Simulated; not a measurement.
# BaAu$_{5}$ (P6/mmm): electronic heat capacity and spin susceptibility from the density of states

Theory: DFT PBE, scalar-relativistic, plane waves, PAW.

Plane waves to 420 eV, a k mesh through Γ of 9×9×8 on the computed 6-atom cell and Gaussian smearing (0.10 eV); no spin polarisation.

Relaxed cell: P6/mmm, a = 5.854 Å, b = 5.854 Å, c = 4.608 Å, α = 90.00°, β = 90.00°, γ = 120.00°, 6 atoms in the primitive cell. Whether it is the stable form of this composition wasn't checked.

The density of states at the Fermi level is 3.181 states/eV in the cell of 6 atoms (1 formula unit; both spins, tetrahedra on a 14×14×12 mesh).

Task: What Sommerfeld coefficient and Pauli susceptibility does this give?

Result: Per formula unit N(E_F) = 3.181 states/eV. γ = (π²/3) k_B² N(E_F) N_A = 2.357 mJ/(mol K²) per state/eV, so γ = 7.5 mJ/(mol K²), a mole of formula units. χ_P = μ_B² N(E_F) N_A = 3.23×10⁻⁵ emu/mol per state/eV gives 10.3×10⁻⁵ emu/mol. This is the bare band result: a measured γ of the same phase is as a rule larger by a factor 1 + λ from phonons and spin fluctuations, the spin part of χ is larger by the Stoner factor, and a measured χ also holds orbital and core terms. N(E_F) at one energy is sensitive to the mesh where the density of states has sharp peaks.

Spin-orbit coupling is left out, which matters for the bands of heavy elements.

A run of the PBE single point behind this (6 atoms in its input) took 2.8 min (wall time) on one thread of Intel Xeon Platinum 8375C (Ice Lake). Command: `dft run input.yaml --threads 1 --pin off --max-ram 2560MiB --backend cpu --events-out ev --progress --plain --runs-dir out`. The host was shared with other jobs. The program was a development build.
